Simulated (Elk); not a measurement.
MgSe in Elk: the effect of functional

MgSe:

```xyz
4
Lattice="4.2215 0.0000 0.0000 -2.1107 3.6559 0.0000 0.0000 0.0000 6.8167" Properties=species:S:1:pos:R:3 pbc="T T T"
Se    0.0000    2.4373    2.5678
Se    2.1107    1.2186    5.9761
Mg    0.0000    2.4373    6.8052
Mg    2.1107    1.2186    3.3969
```

The cell comes from a database or a generator and needn't be the stable form of this composition.

Alike in all runs:

| Item | Value |
| --- | --- |
| Program | Elk 11.2.3 (patched build) |
| Task | band structure |
| Potentials or basis | APW+lo |
| rgkmax | 8 |
| k mesh | 7 × 7 × 4 |
| Occupations | fermi-dirac, width 0.05 eV |
| Spin | no spin polarisation |

Question: One run gave: gap on the mesh 2.67 eV. Which functional did it use?
A. TB-mBJ
B. PBEsol
C. LDA
D. PBE

Answer: D.

```csv
functional,gap on the mesh (eV)
PBE,2.67
LDA,2.40
PBEsol,2.52
TB-mBJ,4.12
```

Caveats: this is a model potential without an energy functional, so only levels have meaning (some runs).

Wall times with 4 atoms in the input: LDA band structure, 52 s; PBE band structure, 55 s; PBEsol band structure, 66 s; TB-mBJ band structure, 5.4 min. They ran on 4 threads of AMD EPYC 7R13 (Zen 3). Launch command: `OMP_NUM_THREADS=4 elk`. This isn't a like-for-like benchmark. The hosts were shared, so the times are rough.
